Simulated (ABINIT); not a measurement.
**MnRh: single point with PBEsol**

MnRh:

```
Rh Mn
1.0
     3.04400    0.00000    0.00000
     0.00000    3.04400    0.00000
     0.00000    0.00000    3.04400
Rh Mn
1 1
Cartesian
  1.5745 1.4887 1.5561
  -0.0133 -0.0475 0.0317
```

The cell isn't the ideal one: atoms moved at random, drawn with an rms of 0.05 Å.

```json
{"Program": "ABINIT 10.8.3 (patched build)", "Task": "single point", "Functional": "PBEsol", "Potentials or basis": "JTH PAW PBE v2.0", "Cutoff": "707 eV", "k mesh": "9 × 9 × 9", "Occupations": "fermi-dirac, width 0.05 eV", "Spin": "collinear spin, ferromagnetic start", "Starting moments": "[0.6, 4.0] μB"}
```

```yaml
Pressure: -9.5 GPa
Largest_force: 0.380 eV/Å
Band_gap_on_the_k_mesh: none (metal or under the smearing width)
Net_moment: 4.08 μB per cell
Site_moments: Rh +0.51; Mn +3.39 μB
Valence_electrons_inside_the_program's_atomic_spheres: Rh 14.88; Mn 13.11
```

Forces in eV/Å, atoms in the order of the input:
```
Rh  -0.371 -0.079 -0.013
Mn   0.371  0.079  0.013
```

Stress tensor (GPa, compression positive):
```
-9.68  0.07  0.02
 0.07 -9.37  0.00
 0.02  0.00 -9.37
```

Levels at points of the mesh, in eV from the Fermi level:
Spin up:
| k point | band 14 | band 15 | band 16 | band 17 | band 18 | band 19 | band 20 | band 21 | band 22 |
| --- | --- | --- | --- | --- | --- | --- | --- | --- | --- |
| (0.00, 0.00, 0.00) | -2.63 | -1.11 | -1.08 | 0.27 | 0.27 | 0.29 | 8.48 | 8.48 | 8.52 |
Spin down:
```tsv
k point	band 12	band 13	band 14	band 15	band 16	band 17
(0.00, 0.00, 0.00)	-1.45	-1.43	-1.43	1.59	1.62	2.56
```

Wall time 16 min on 1 thread of Arm Neoverse V2 (shared host), peak memory 0.54 GiB.

Caveat: small starting moments can end in a higher magnetic state in this program; the PAW data sets were made with another functional, which shifts forces and pressure a little.
